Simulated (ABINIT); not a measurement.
# BiO (R3m) in ABINIT: band structure with PBEsol

Aim: the band structure of BiO with PBEsol.

Program: ABINIT 10.8.3 (patched build). These are calculated values, not measurements. Logs are shortened: lines on timing, memory, paths and dates and some standing lists are left out, and cuts for length are marked. The log counts tension as positive stress, the text compression.

**1. The structure**

Symmetry: R3m, No. 160, trigonal system. Conventional cell: a = 4.000 Å, b = 4.000 Å, c = 9.367 Å, α = 90.00°, β = 90.00°, γ = 120.00°. Bi (site symmetry 3m) has 4 O at 2.41 to 2.44 Å as nearest neighbours. O (site symmetry 3m) is surrounded by 4 Bi at 2.41 to 2.44 Å.

The cell comes from a database or a generator and needn't be the stable form of this composition.

**2. Band structure, PBEsol**

The input, run.abi:

```
# Datasets: ground state, then fixed potential
ndtset 2

# Pseudopotentials
pp_dirpath "./"
pseudos "Bi.upf, O.upf"

# Structure
acell 3*1.0
rprim
     3.7792605227     2.1819570802     5.9003460906
    -3.7792605227     2.1819570802     5.9003460906
     0.0000000000    -4.3639141604     5.9003460906
ntypat 2
znucl 83 8
natom 2
typat 1 2
xred
     0.0072720000     0.0072720000     0.0072720000
     0.2677280000     0.2677280000     0.2677280000

# Plane-wave basis
ecut 42.0

# Exchange and correlation
ixc -116133

# Bands and occupations
occopt 3
tsmear 0.00183747

# SCF cycle
nstep 100

# Output
iomode 3
prtwf 0
prteig 0
prtebands 0
enunit 1
prtden1 1

# Dataset 1
kptopt1 1
ngkpt1 8 8 8
nshiftk1 1
shiftk1 0.0 0.0 0.0
nband1 15
tolvrs1 1.0e-10

# Dataset 2: bands along G-L-B1
iscf2 -2
getden2 1
nband2 21
nbdbuf2 4
tolwfr2 1.0e-11
kptopt2 -2
ndivsm2 8
prteig2 1
kptbounds2
     0.0000000000     0.0000000000     0.0000000000
     0.5000000000     0.0000000000     0.0000000000
     0.5000000000     0.2578354534    -0.2578354534
```

Potentials or basis: PseudoDojo NC SR PBEsol v0.4.1 standard.

Launch:

```bash
> abinit run.abi > log 2>&1
```

run.abo:

```text
.Version 10.8.3 of ABINIT
 DATASET    1 : space group R3 m (#160); Bravais hR (rhombohedral)
================================================================================
 Values of the parameters that define the memory need for DATASET  1.
     intxc =       0    ionmov =       0      iscf =       7    lmnmax =       6
     lnmax =       6     mgfft =      45  mpssoang =       3    mqgrid =    3001
     natom =       2  nloc_mem =       1    nspden =       1   nspinor =       1
    nsppol =       1      nsym =       6    n1xccc =    2501    ntypat =       2
    occopt =       3   xclevel =       2
       mpw =        3812          nfft =       91125          nkpt =          65
================================================================================
================================================================================

 DATASET    2 : space group R3 m (#160); Bravais hR (rhombohedral)
================================================================================
 Values of the parameters that define the memory need for DATASET  2.
     intxc =       0    ionmov =       0      iscf =      -2    lmnmax =       6
     lnmax =       6     mgfft =      45  mpssoang =       3    mqgrid =    3001
     natom =       2  nloc_mem =       1    nspden =       1   nspinor =       1
    nsppol =       1      nsym =       6    n1xccc =    2501    ntypat =       2
    occopt =       3   xclevel =       2
       mpw =        3805          nfft =       91125          nkpt =          19
================================================================================
================================================================================

--------------------------------------------------------------------------------
------------- Echo of variables that govern the present computation ------------
--------------------------------------------------------------------------------
 -outvars: echo values of preprocessed input variables --------
            acell      1.0000000000E+00  1.0000000000E+00  1.0000000000E+00 Bohr
              amu      2.08980370E+02  1.59994000E+01
             ecut      4.20000000E+01 Hartree
           enunit           1
           getden1          0
           getden2          1
             iscf1          7
             iscf2         -2
                       outvar_i_n : Printing only first  50 k-points.
              ixc     -116133
           jdtset        1    2
                       outvar_i_n : Printing only first  50 k-points.
           kptopt1          1
           kptopt2         -2
         kptrlatt        8    0    0      0    8    0      0    0    8
          kptrlen1     5.87103157E+01
          kptrlen2     3.00000000E+01
            natom           2
            nband1         15
[... 404 lines left out ...]
 ------------------------------------------------
 Atom  Sphere_radius  Integrated_density
    1        2.00000         10.68283163
    2        2.00000          5.98123042
================================================================================

 ----iterations are completed or convergence reached----

 Mean square residual over all n,k,spin=   46.735E-13; max=  98.913E-13
 reduced coordinates (array xred) for    2 atoms
       0.007272000000      0.007272000000      0.007272000000
       0.267728000000      0.267728000000      0.267728000000

 cartesian coordinates (angstrom) at end:
    1     -0.00000000000000     0.00000000000000     0.06811672260217
    2      0.00000000000000    -0.00000000000000     2.50780444290885
 length scales=  1.000000000000  1.000000000000  1.000000000000 bohr
              =  0.529177210544  0.529177210544  0.529177210544 angstroms
 Eigenvalues (   eV  ) for nkpt=  19  k points:
 kpt#   1, nband= 21, wtk=  1.00000, kpt=  0.0000  0.0000  0.0000 (reduced coord)
 -18.38829  -18.38829  -18.37393  -18.34759  -18.34759  -14.19292   -4.98112    0.98973
   0.98973    1.25233    7.41897    7.41897    7.72310   10.63020   15.35134   15.35134
  15.75690   17.30334   17.30334   17.33399   21.27623
 kpt#   2, nband= 21, wtk=  1.00000, kpt=  0.0500  0.0000  0.0000 (reduced coord)
 -18.38964  -18.38764  -18.37338  -18.34757  -18.34755  -14.17764   -5.00740    0.97518
   0.99486    1.23902    7.23983    7.44289    7.71874   10.88081   15.17172   15.23299
  15.63749   17.43101   17.45841   17.70475   21.22377
 kpt#   3, nband= 21, wtk=  1.00000, kpt=  0.1000  0.0000  0.0000 (reduced coord)
 -18.39390  -18.38587  -18.37166  -18.34741  -18.34723  -14.13280   -5.08419    0.93352
   1.00587    1.20092    6.82330    7.51075    7.73340   11.45327   14.85214   14.97117
  15.40853   17.82232   17.85473   18.43804   20.97135
 kpt#   4, nband= 21, wtk=  1.00000, kpt=  0.1500  0.0000  0.0000 (reduced coord)
 -18.40094  -18.38346  -18.36920  -18.34678  -18.34607  -14.06143   -5.20546    0.87029
   1.01113    1.14321    6.37355    7.61170    7.76196   12.03556   14.67859   14.69318
  15.21480   18.24501   18.38463   19.31036   20.67324
 kpt#   5, nband= 21, wtk=  1.00000, kpt=  0.2000  0.0000  0.0000 (reduced coord)
[... 45 lines left out ...]
   0.13413    2.70451    5.47400    6.29821    8.18694   11.72960   15.12166   15.64956
  18.14958   19.04111   20.43129   22.50848   24.07659
 kpt#  17, nband= 21, wtk=  1.00000, kpt=  0.5000  0.1934 -0.1934 (reduced coord)
 -18.47136  -18.36605  -18.35322  -18.33809  -18.31780  -13.26649   -6.19514   -0.91800
  -0.10547    2.92521    5.44785    6.06792    8.21668   11.56224   15.31894   15.77558
  17.97885   19.92275   20.81052   22.52397   24.23051
 kpt#  18, nband= 21, wtk=  1.00000, kpt=  0.5000  0.2256 -0.2256 (reduced coord)
 -18.47451  -18.36352  -18.35496  -18.33713  -18.31638  -13.23872   -6.18633   -0.83697
  -0.34713    3.01831    5.43259    5.94114    8.22763   11.49370   15.35729   15.92363
  17.73410   20.82575   21.25975   22.61039   23.69758
 kpt#  19, nband= 21, wtk=  1.00000, kpt=  0.5000  0.2578 -0.2578 (reduced coord)
 -18.47572  -18.36277  -18.35475  -18.33703  -18.31653  -13.22941   -6.15546   -0.69039
  -0.55822    2.97647    5.43524    5.90785    8.23622   11.49970   15.28497   16.03385
  17.68785   20.74441   21.52665   22.69344   23.23380

== END DATASET(S) ==============================================================
================================================================================

 -outvars: echo values of variables after computation  --------
            acell      1.0000000000E+00  1.0000000000E+00  1.0000000000E+00 Bohr
           etotal1    -9.8369575767E+01
            fcart1    -9.8530766105E-21  1.0318565550E-20  6.8391342262E-04
                       9.8530766105E-21 -1.0318565550E-20 -6.8391342262E-04
            rprim      3.7792605227E+00  2.1819570802E+00  5.9003460906E+00
                      -3.7792605227E+00  2.1819570802E+00  5.9003460906E+00
                       0.0000000000E+00 -4.3639141604E+00  5.9003460906E+00
           strten1     8.9538165308E-05  8.9538164398E-05  8.6676260696E-05
                       0.0000000000E+00  0.0000000000E+00  0.0000000000E+00
           xangst     -2.2532492345E-19  1.4789576896E-18  6.8116722602E-02
                       5.4913325730E-17 -4.1939805946E-17  2.5078044429E+00
             xred      7.2720000000E-03  7.2720000000E-03  7.2720000000E-03
                       2.6772800000E-01  2.6772800000E-01  2.6772800000E-01
 Calculation completed.
```

It took 2.3 min on 1 thread of Arm Neoverse V2, shared host; peak memory 0.13 GiB.

What came out:

| Quantity | Value |
| --- | --- |
| Free energy | -2676.7725 eV |
| Pressure | -2.6 GPa |
| Largest force | 0.035 eV/Å |
| Band gap on the k mesh | none (metal or under the smearing width) |
| Valence electrons inside the program's atomic spheres | Bi 10.68; O 5.98 |

Forces on the atoms (eV/Å):
```
Bi   0.000  0.000  0.035
O    0.000  0.000 -0.035
```

Stress tensor (GPa, compression positive):
```
-2.63  0.00  0.00
 0.00 -2.63  0.00
 0.00  0.00 -2.55
```

Levels at the corners of the path, in eV from the Fermi level:
```
point  band 6  band 7  band 8  band 9  band 10  band 11  band 12  band 13  band 14  band 15
    Γ  -19.55  -10.34   -4.37   -4.37    -4.11     2.06     2.06     2.36     5.27     9.99
    L  -18.84  -11.52   -4.90   -4.69    -4.59     0.19     2.46     2.78     6.61     8.99
   B1  -18.59  -11.52   -6.05   -5.92    -2.38     0.08     0.55     2.88     6.14     9.93
```

Caveat: spin-orbit coupling is left out, which moves the levels of the heavy elements; an odd number of electrons without spin polarisation forces a metal; a magnetic or distorted state may lie lower.
